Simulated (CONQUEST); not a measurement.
## BAs under changes of volume

One of the cells (13.626 Å³/atom); the others are scaled copies at fixed shape and fractional positions:

```
As B
1.0
     3.37785    0.00000    0.00000
     0.00000    3.37785    0.00000
     0.00000    0.00000    4.77700
As B
2 2
Direct
  0.00000 0.50000 0.25000
  0.50000 0.00000 0.75000
  0.00000 0.00000 0.00000
  0.50000 0.50000 0.50000
```

| Item | Value |
| --- | --- |
| Program | CONQUEST 1.3 |
| Functional | PBE |
| Potentials or basis | PseudoDojo NC PBE, DZ, grid of 32 × 32 × 48 points |
| k mesh | 8 × 8 × 6 |
| Occupations | fermi-dirac, width 0.05 eV |
| Spin | no spin polarisation |

```tsv
volume (Å³/atom)	energy over the lowest point (meV/atom)	pressure (GPa)	gap on the mesh (eV)
12.809	?	?	?
13.081	53.87	14.7	1.60
13.354	32.12	10.9	1.60
13.626	16.62	7.4	1.61
13.899	6.32	4.7	1.61
14.171	0.79	1.7	1.62
14.444	0.00	-0.7	1.63
```

**Question.** What does the run at 12.809 Å³/atom give?

**Answer.** Energy over the lowest point 82.45 meV/atom; pressure 18.9 GPa; gap on the mesh 1.60 eV.

Worked out: A Birch-Murnaghan fit of order 3 (a polynomial in V^(-2/3)) to the other rows has its minimum at 14.37 Å³/atom with B0 = V·E''(V) = 129 GPa and B' = 3.9. It gives 81.92 meV/atom at 12.809 Å³/atom, against the run's 82.45, and -dE/dV = 18.6 GPa, against 18.9. A straight line through the other rows of the gap, of slope 0.302 eV per unit of ln V, extrapolates to 1.59 eV, against the run's 1.60.

Energies are extrapolated to zero smearing.

Caveats: the atomic basis is small; the basis of atomic orbitals isn't converged, which shifts pressures, moduli and gaps; the run breaks the cell's symmetry a little (some runs).

A mesh can miss the band edges. Spin-orbit coupling on As is left out.

Run times: 7 timed runs behind this (PBE equation of state) took 33 to 38 s of wall time each (median 36 s), on one thread of Intel Xeon Platinum 8559C (Emerald Rapids). Launch command: `Conquest`. The hosts were shared with other jobs, which can slow a run.
